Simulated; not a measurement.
TiRh under changes of volume

One of the cells (14.955 Å³/atom); the others are scaled copies at fixed shape and fractional positions:

```
Rh Ti
1.0
     2.98800    0.00000    0.00000
     0.00000    2.98800    0.00000
     0.00000    0.00000    3.35000
Rh Ti
1 1
Direct
  0.00000 0.00000 0.00000
  0.50000 0.50000 0.50000
```

| Quantity | Value |
| --- | --- |
| Program | unnamed code |
| Functional | PBE |
| Potentials or basis | built-in PAW |
| Cutoff | 420 eV (not typed: the program's choice for these potentials) |
| k mesh | 9 × 9 × 8 |
| Occupations | fermi-dirac, width 0.05 eV |
| Spin | no spin polarisation |

```csv
volume (Å³/atom),energy over the lowest point (meV/atom),pressure (GPa)
14.057,38.82,14.2
14.356,17.28,9.1
14.656,4.64,4.6
14.955,0.00,0.5
15.254,2.54,-3.1
15.553,?,?
15.852,26.26,-9.3
```

Question: What does the run at 15.553 Å³/atom give?

Answer: Energy over the lowest point 11.51 meV/atom; pressure -6.4 GPa.

Worked out: A Birch-Murnaghan fit of order 3 (a polynomial in V^(-2/3)) to the other rows has its minimum at 14.99 Å³/atom with B0 = V·E''(V) = 190 GPa and B' = 4.4 at fixed shape and positions, which overstates the stiffness. It gives 11.51 meV/atom at 15.553 Å³/atom, against the run's 11.51, and -dE/dV = -6.4 GPa, against -6.4.

Energies are extrapolated to zero smearing.

Cost: 7 timed runs behind this (PBE single point; inputs of 2 atoms) took 1.4 to 2.9 s of wall time each (median 2.3 s), on 2 threads of Intel Xeon at 2.7 GHz. Launch command: `dft run input.yaml --threads 2 --pin off --max-ram 5120MiB --backend cpu --events-out ev --progress --plain --runs-dir out`. The hosts were shared, so the times are rough. The program was a development build.
